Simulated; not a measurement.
# ⁷¹Ga nuclear quadrupole resonance in LiGaH₈N₄

Cell: a computed structure from the Materials Project (it need not be an observed phase), taken as it stands.

Space group P2_1 (No. 4); a = 6.1912, b = 7.9848, c = 6.6005 Å, β = 104.11°.

```
site  Wyckoff  site symmetry       x       y       z
  Li       2a              1  0.3530  0.0431  0.5969
  Ga       2a              1  0.8468  0.8263  0.6352
  H5       2a              1  0.2232  0.8607  0.8673
  H7       2a              1  0.2339  0.7350  0.6782
  H9       2a              1  0.6205  0.8667  0.2686
 H11       2a              1  0.8730  0.8076  0.2613
 H13       2a              1  0.7058  0.9960  0.8879
 H15       2a              1  0.7822  0.1218  0.7260
 H17       2a              1  0.6185  0.6445  0.8105
 H19       2a              1  0.8598  0.5580  0.8407
 N21       2a              1  0.1687  0.8474  0.7086
 N23       2a              1  0.7490  0.7899  0.3374
 N25       2a              1  0.6987  0.0117  0.7325
 N27       2a              1  0.7381  0.6177  0.7317
```

One atom of each set is listed.

Level of theory: DFT, r2SCAN, plane waves and PAW, scalar-relativistic, 500 eV cutoff, Γ-centred 5×4×5 k-points, Fermi–Dirac smearing 0.02 eV.

⁷¹Ga: I = 3/2, Q = 107.0 mb (year-2017 value). Static lattice, zero field.

**Question.** At which frequencies do the ⁷¹Ga NQR lines lie?

**Answer.** For I = 3/2 there is one line, ν = (|C_Q|/2)(1 + η²/3)^½.

```tsv
site	atoms	V_zz (10²¹ V/m²)	C_Q (MHz)	η	line frequencies (MHz)
Ga	2	-1.63	-4.21	0.79	2.31
```

**Question.** And for ⁶⁹Ga (I = 3/2, Q = 171.0 mb) on Ga?

**Answer.** C_Q scales with Q to -6.72 MHz, with lines at 3.69 MHz.

The largest force is 0.5 eV/Å, so the atoms aren't at the calculated equilibrium and relaxing them would move these values.

Hardware: 1 thread of Intel Xeon Platinum 8375C CPU @ 2.90GHz (Ice Lake) (x86_64; 48 cores open to the job, memory cap 2.5 GiB, no GPU), a shared host with a load of 0.5 a core. Wall time 3.1 min, CPU time 3.1 min, peak memory 1.6 GiB.
